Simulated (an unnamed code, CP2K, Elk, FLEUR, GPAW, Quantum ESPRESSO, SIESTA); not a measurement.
**One calculation of Te, 8 ways**

```xyz
3
Lattice="4.4540 0.0000 0.0000 -2.2270 3.8573 0.0000 0.0000 0.0000 5.9240" Properties=species:S:1:pos:R:3 pbc="T T T"
Te    1.6279    2.8197    0.0000
Te   -0.5991    1.0376    3.9493
Te    1.1981    0.0000    1.9747
```

Alike in all runs: task band structure; functional LDA; k mesh 7 × 7 × 5; occupations fermi-dirac, width 0.05 eV; no spin polarisation; no spin-orbit coupling. LDA stands for any of its common fits. Pressure is positive in compression and, in plane waves, holds the error of the finite cutoff. Gaps are the smaller of the mesh's and the band path's.

```tsv
program and potentials	plane-wave cutoff (eV)	notes	band gap (eV)	pressure (GPa)	largest force (eV/Å)
Elk, all-electron APW+lo	-	-	0.11	-	0.103
FLEUR, all-electron, FLAPW	-	-	0.14	-	-
SIESTA, files PseudoDojo sr-lda-0.4.1-standard, DZP (energy shift 0.003 Ry; two zetas on semicore shells)	-	atomic basis; 16 valence electrons an atom on average	0.05	-0.65	0.533
unnamed code, all-electron LAPW, scalar-relativistic	-	-	0.13	-1.93	0.053
Quantum ESPRESSO, PseudoDojo 0.4.1 SR LDA standard	1088	16 valence electrons an atom on average	0.12	-1.85	0.100
CP2K, GTH_POTENTIALS Te GTH-PADE-q6; TZVP-MOLOPT-PBE-GTH basis	-	atomic basis; 6 valence electrons an atom on average	0.12	-1.14	0.219
Quantum ESPRESSO, GBRV 1.5 LDA	612	6 valence electrons an atom on average	0.13	-1.91	0.159
GPAW, the program's PAW data sets (release 1.2.1) made for this functional	600	6 valence electrons an atom on average	0.10	-2.36	0.015
```

Force on atom 1 (Te), eV/Å:

```tsv
program and potentials	x	y	z
Elk, all-electron APW+lo	-0.051	-0.089	0.000
SIESTA, files PseudoDojo sr-lda-0.4.1-standard, DZP (energy shift 0.003 Ry; two zetas on semicore shells)	-0.266	-0.461	0.000
unnamed code, all-electron LAPW, scalar-relativistic	-0.026	-0.046	0.000
Quantum ESPRESSO, PseudoDojo 0.4.1 SR LDA standard	-0.050	-0.086	0.000
CP2K, GTH_POTENTIALS Te GTH-PADE-q6; TZVP-MOLOPT-PBE-GTH basis	-0.109	-0.189	0.000
Quantum ESPRESSO, GBRV 1.5 LDA	-0.080	-0.138	0.000
```

The band gap spans 0.05 (SIESTA, files PseudoDojo sr-lda-0.4.1-standard, DZP (energy shift 0.003 Ry; two zetas on semicore shells)) to 0.14 eV (FLEUR, all-electron, FLAPW), with all-electron results at 0.11 to 0.14. The pressure spans -2.36 (GPAW, the program's PAW data sets (release 1.2.1) made for this functional) to -0.65 GPa (SIESTA, files PseudoDojo sr-lda-0.4.1-standard, DZP (energy shift 0.003 Ry; two zetas on semicore shells)), with all-electron results at -1.93. Spin-orbit coupling, left out here, moves the band edges of heavy atoms. The paths' points differ, which is worth about 0.01 eV. Rows in atomic bases carry the error of their basis and grid, which can be large.

The functional is the same throughout but for its coding, so the spread measures potentials, basis and numerics; runs on potential files found faulty are left out.

Wall time of the runs with 3 atoms in the input: LDA band structure in the unnamed code, 45 s on 2 threads. The hosts were shared, and the unnamed code was a development build. Quantum ESPRESSO was version 7.5.
